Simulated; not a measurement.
Write the native input for the program that does the following.

| Property | Result |
| --- | --- |
| Task | band structure |
| Functional | PBEsol |
| Potentials or basis | built-in PAW earlier set |
| Cutoff | 740 eV (not typed: the program's choice for these potentials) |
| k mesh | 10 × 10 × 6 |
| Occupations | fermi-dirac, width 0.05 eV |
| Spin | no spin polarisation |
| Path | [["G", "X", "S", "R", "A", "Z", "G", "Y", "X1", "A1", "T", "Y"], ["Z", "T"]] |
| Points for each segment of the path | 14 |

Crystal: TiMo.

```
CELL_PARAMETERS angstrom
1.59357 -2.36042 0.00000
1.59357 2.36042 0.00000
0.00000 0.00000 4.25072
ATOMIC_POSITIONS crystal
Mo 0.00000 0.00000 0.00000
Ti 0.50000 0.50000 0.50000
```

The cell comes from a database or a generator and needn't be the stable form of this composition.

These files were run (other wordings do the same):

input.yaml

```yaml
crystal:
  lattice:
    - [1.593572, -2.3604228448, 0.0]
    - [1.593572, 2.3604228448, 0.0]
    - [0.0, 0.0, 4.2507215034]
  atoms:
    - { symbol: Mo, position: [0.0, 0.0, 0.0] }
    - { symbol: Ti, position: [0.5, 0.5, 0.5] }
hamiltonian:
  xc: pbesol
  pseudopotentials: { kind: paw, source: dft }
kpoints:
  mp_grid: { grid: [10, 10, 6] }
  band_path:
    path:
      - [[0.0, 0.0, 0.0], [0.3639472297, 0.3639472297, 0.0], [0.0, 0.5, 0.0], [0.0, 0.5, 0.5], [0.3639472297, 0.3639472297, 0.5], [0.0, 0.0, 0.5], [0.0, 0.0, 0.0], [-0.5, 0.5, 0.0], [-0.3639472297, 0.6360527703, 0.0], [-0.3639472297, 0.6360527703, 0.5], [-0.5, 0.5, 0.5], [-0.5, 0.5, 0.0]]
      - [[0.0, 0.0, 0.5], [-0.5, 0.5, 0.5]]
    npoints: 14
scf:
  occupations: { method: fermi_dirac, width: 0.05 }
  n_extra_bands: 6
output:
  forces: true
  stress: true
  eigenvalues: true
  fatbands: true
```

Potentials or basis: built-in PAW earlier set.

Run with:

```sh
$ dft run input.yaml --threads 2 --pin off --max-ram 5632MiB --backend cpu --events-out ev --progress --plain --runs-dir out
```

Results of the run:

```yaml
Pressure: -6.6 GPa
Band_gap_on_the_k_mesh: none (metal or under the smearing width)
```

Caveat: the PAW data sets come from PBE, with cores solved anew for the run's functional, which leaves a small shift of forces and pressure.

Wall time 9.1 s on 2 threads of Arm Neoverse V2, on a shared host, peak memory 0.41 GiB.
